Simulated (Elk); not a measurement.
NdSb under changes of volume

One of the cells (31.825 Å³/atom); the others are scaled copies at fixed shape and fractional positions:

```
Nd Sb
1.0
     0.00000    3.16900    3.16900
     3.16900    0.00000    3.16900
     3.16900    3.16900    0.00000
Nd Sb
1 1
Cartesian
  0.0000 0.0000 0.0000
  3.1690 3.1690 3.1690
```

| Quantity | Value |
| --- | --- |
| Program | Elk 11.2.3 (patched build) |
| Functional | PBE |
| Potentials or basis | APW+lo converged |
| rgkmax | 10 |
| k mesh | 7 × 7 × 7 |
| Occupations | fermi-dirac, width 0.05 eV |
| Spin | collinear spin, ferromagnetic start |
| Seed fields in the spheres | [3.0, 0.0] a.u. |

| volume (Å³/atom) | energy over the lowest point (meV/atom) | moment (μB per cell) |
| --- | --- | --- |
| 29.915 | 119.94 | 3.11 |
| 30.552 | 98.70 | 3.12 |
| 31.188 | ? | ? |
| 31.825 | 71.18 | 3.13 |
| 32.461 | 63.89 | 3.14 |
| 33.098 | 0.00 | 3.09 |
| 33.734 | 0.97 | 3.10 |

Problem. What does the run at 31.188 Å³/atom give?

Solution. Energy over the lowest point 82.69 meV/atom; moment 3.12 μB per cell.

The energies don't lie on one smooth curve, so no fit is given. The run at 33.098 Å³/atom lies farthest off, from a change of basis, grid or state.

Energies are extrapolated to zero smearing.

Caveats: no other magnetic states were tried; the magnetic or orbital state may not be the lowest; without U or exact exchange the f levels are misplaced, which can close gaps and shift moments and volumes; some core charge leaks from the spheres.

Cost: 7 timed runs behind this (PBE equation of state; inputs of 2 atoms) needed 82 s to 1.8 min of wall time each (median 86 s), on 4 threads of Intel Xeon Platinum 8259CL (Skylake/Cascade Lake). Launch command: `OMP_NUM_THREADS=4 elk`. The hosts were shared, so the times are rough.
